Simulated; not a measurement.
## NaIn (Fd-3m)

Computed with DFT PBE, scalar-relativistic, plane waves, PAW.

Settings: cutoff 420 eV, Γ-centred mesh 10×10×10 on the computed 4-atom cell, Gaussian smearing of 0.10 eV; no spin polarisation.

The structure is relaxed at this level of theory with its symmetry kept. Whether it is the stable form of this composition wasn't checked.

Symmetry: Fd-3m, No. 227, cubic system. Conventional cell: a = 7.462 Å, b = 7.462 Å, c = 7.462 Å, α = 90.00°, β = 90.00°, γ = 90.00°. Na (site symmetry -43m) has 4 Na at 3.23 Å and 4 In at 3.23 Å as nearest neighbours. Around In (site symmetry -43m) lie 4 Na at 3.23 Å and 4 In at 3.23 Å.

| Item | Value |
| --- | --- |
| Volume per atom | 25.97 Å³ |
| Formation energy from the elements' standard states (uncorrected) | -0.157 eV/atom |
| Kohn–Sham band gap | none (metal) |
| Density of states at the Fermi level | 0.92 states/eV per cell |
| Löwdin character within 0.5 eV of the Fermi level | In 5p 62 %, In 5s 19 %, Na 3s 15 % |
| Bulk modulus | 22.6 GPa |
| Its pressure derivative | 4.6 |
| Bader charges (e) | Na (2 in the cell) 0.74, In (2 in the cell) -0.74 |

Cost: 11 of the runs behind this needed 2.2 to 51 s of wall time each (median 7.2 s), on one thread of Arm Neoverse V1 (where recorded). For example: PBE single point (8 runs), 6.6 to 51 s each; PBE cell relaxation, 34 s. This isn't a like-for-like benchmark. Some hosts were shared with other jobs. The program was a development build.
